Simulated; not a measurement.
Crystal: MoIr.

```
Ir Mo
1.0
     2.79205    0.00000    0.00000
    -1.39603    2.41799    0.00000
     0.00000    0.00000    4.46992
Ir Mo
1 1
Direct
  0.33333 0.66667 0.50000
  0.00000 0.00000 0.00000
```

The cell comes from a database or a generator and needn't be the stable form of this composition.

```yaml
Program: an electronic-structure code
Task: relaxation of cell and atoms
Functional: HSE03
Potentials_or_basis: built-in PAW
Cutoff: "420 eV (not typed: the program's choice for these potentials)"
k_mesh: 6 × 6 × 3
Occupations: fermi-dirac, width 0.05 eV
Spin: no spin polarisation
```

At the start: volume 15.09 Å³/atom.

**Question.** Where does the relaxation end?

**Answer.** It ends after 5 steps and the volume is 14.62 Å³/atom (-3.1 %); space group P-6m2 (No. 187, to 0.05 Å).

Step by step:
| step | energy change (eV) | largest force (eV/Å) | volume (Å³) |
| --- | --- | --- | --- |
| 1 | 0.0000 | 0.0000 | 30.18 |
| 2 | -0.0332 | 0.0000 | 29.37 |
| 3 | -0.0340 | 0.0000 | 29.23 |
| 4 | -0.0340 | 0.0000 | 29.25 |
| 5 | -0.0337 | 0.0000 | 29.25 |

Final structure:
```cif
data_structure
_symmetry_space_group_name_H-M 'P 1'
_symmetry_Int_Tables_number 1
_cell_length_a 2.7723
_cell_length_b 2.7723
_cell_length_c 4.3938
_cell_angle_alpha 90.000
_cell_angle_beta 90.000
_cell_angle_gamma 120.000
_cell_volume 29.25
loop_
_atom_site_label
_atom_site_type_symbol
_atom_site_fract_x
_atom_site_fract_y
_atom_site_fract_z
_atom_site_occupancy
Ir1 Ir 0.33333 0.66667 0.50000 1
Mo1 Mo 0.00000 0.00000 0.00000 1
```

Caveat: the k mesh is coarse (spacing up to 0.47 Å⁻¹), so the values aren't converged, least of all with exact exchange; the plane-wave basis is chosen anew once the cell has moved, so the energies of steps on either side of that aren't comparable; the PAW data sets come from PBE, with cores solved anew for the run's functional, which leaves a small shift of forces and pressure.

Cost: a run of the HSE03 cell relaxation behind this (2 atoms in its input) took 87 s (wall time) on 2 threads of Intel Xeon Platinum 8259CL (Skylake/Cascade Lake), with a peak memory of 0.85 GiB. Command: `dft run input.yaml --threads 2 --pin off --max-ram 5632MiB --backend cpu --events-out ev --progress --plain --runs-dir out`. The host was shared, so the time is rough. The program was a development build.
